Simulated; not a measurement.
**Single run: Ca$_{3}$BN$_{3}$**

Run with:

```bash
dft run input.yaml --threads 1 --pin off --max-ram 2560MiB --backend cpu --events-out ev --progress --plain --runs-dir out
```

The input file (plane waves):

```yaml
crystal:
  lattice:
    - [3.552857, 0.0, 0.0]
    - [0.0, 3.552857, 0.0]
    - [0.0, 0.0, 8.2216]
  atoms:
    - { symbol: "N", position: [0.0, 0.0, 0.3354] }
    - { symbol: "N", position: [0.0, 0.0, 0.6646] }
    - { symbol: Ca, position: [0.5, 0.5, 0.2778] }
    - { symbol: Ca, position: [0.5, 0.5, 0.7222] }
    - { symbol: "N", position: [0.5, 0.5, 0.0] }
    - { symbol: Ca, position: [0.0, 0.0, 0.0] }
    - { symbol: B, position: [0.0, 0.0, 0.5] }
  symmetry: { tolerance: 0.0003 }
kpoints:
  mp_grid: { grid: [5, 5, 3], shift: [0, 0, 0] }
magnetization:
  spin_polarized: false
scf:
  occupations: { method: fermi_dirac, width: 1.0 }
  max_iter: 60
hamiltonian:
  pseudopotentials: { kind: paw }
  xc: pbe
basis:
  ecutwfc: 420
output:
  forces: true
  stress: true
  eigenvalues: true
```

Origin of the cell: a database entry, scaled a little.

Output (shortened):

```
SCF iter   1: F=—  HF=-6768.739097 eV  Δρ=3.32e-2  dr2=4.58e0
SCF iter   2: F=—  HF=-6768.437895 eV  Δρ=1.77e-2  dr2=1.77e0
SCF iter   3: F=—  HF=-6768.256276 eV  Δρ=3.39e-3  dr2=1.36e-1
SCF iter   4: F=—  HF=-6768.237334 eV  Δρ=1.33e-3  dr2=6.45e-3
SCF iter   5: F=—  HF=-6768.236454 eV  Δρ=3.76e-4  dr2=2.70e-4
SCF iter   6: F=—  HF=-6768.236469 eV  Δρ=9.80e-5  dr2=1.81e-5
SCF iter   7: F=—  HF=-6768.236452 eV  Δρ=3.32e-5  dr2=1.71e-6
SCF iter   8: F=—  HF=-6768.236452 eV  Δρ=1.00e-5  dr2=1.22e-7
SCF iter   9: F=-6768.236452 eV  HF=-6768.236452 eV  Δρ=2.56e-6  dr2=1.26e-8
SCF 1 converged in 9 iterations: F = -6768.236452 eV  dr2 = 1.26e-8
SCF converged after 9 iterations
Free energy (F): -6768.236452 eV
Harris-Foulkes:  -6768.236452 eV  (|F-HF|=6.49e-9)
Internal energy: -6761.909416 eV  (E = F + TS)
E sigma→0 (E₀):  -6765.072934 eV
Entropy (-TS):   -6.327036 eV (-903.862 meV/atom)
[… 19 lines left out …]
  atom   3  Ca     0.000000     0.000000     0.838657
  atom   4  Ca     0.000000     0.000000    -0.838657
  atom   5  N     -0.000000    -0.000000     0.000000
  atom   6  Ca    -0.000000     0.000000     0.000000
  atom   7  B     -0.000000     0.000000     0.000000
  max |Σ_I F_I| component: 0.0 eV/Å
--- Stress (GPa, compression-positive) ---
        2.296940       0.000000       0.000000
        0.000000       2.296940       0.000000
        0.000000       0.000000       6.066390
  P = ⅓ Tr σ = 3.5534 GPa (35.534 kbar)
```

**Question.** What is wrong with this input?

**Answer.** It holds a smearing of electronvolts: `scf.occupations` typed as { method: fermi_dirac, width: 1.0 }. The run converged. Its numbers aren't properties of the system.

Time: 4.4 s of wall time on 1 CPU thread(s) of a shared host, from the program's own first density.
